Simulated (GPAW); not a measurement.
TlCl, 2 atoms in the cell. The typed cell holds 2 atoms: a = 4.553 Å, b = 4.553 Å, c = 4.553 Å, α = 60.00°, β = 60.00°, γ = 60.00°. The cell comes from a database or a generator and needn't be the stable form of this composition. The cell isn't the ideal one: atoms moved at random, drawn with an rms of 0.05 Å.

| Property | Result |
| --- | --- |
| Program | GPAW 26.7.0 |
| Task | single point |
| Functional | PBE |
| Potentials or basis | GPAW PAW data sets (gpaw-data 1.2.1) |
| Cutoff | 600 eV |
| Basis | pw |
| k mesh | 7 × 7 × 7 |
| Occupations | fermi-dirac, width 0.05 eV |
| Spin | no spin polarisation |
| Maxiter | 150 |

Potentials or basis: GPAW PAW data sets (gpaw-data 1.2.1), pw.

Launch:

```sh
$ OMP_NUM_THREADS=1 python run.py
```

Hardware: 1 thread of Arm Neoverse V2 (shared host).

Task: How long does it take, and how much memory?

Result: Run time: 110 s on 1 thread of Arm Neoverse V2, with other jobs on the host, peak memory 0.34 GiB. Counts: scf iterations 9, plane waves 2243, bands 19, k points 172.
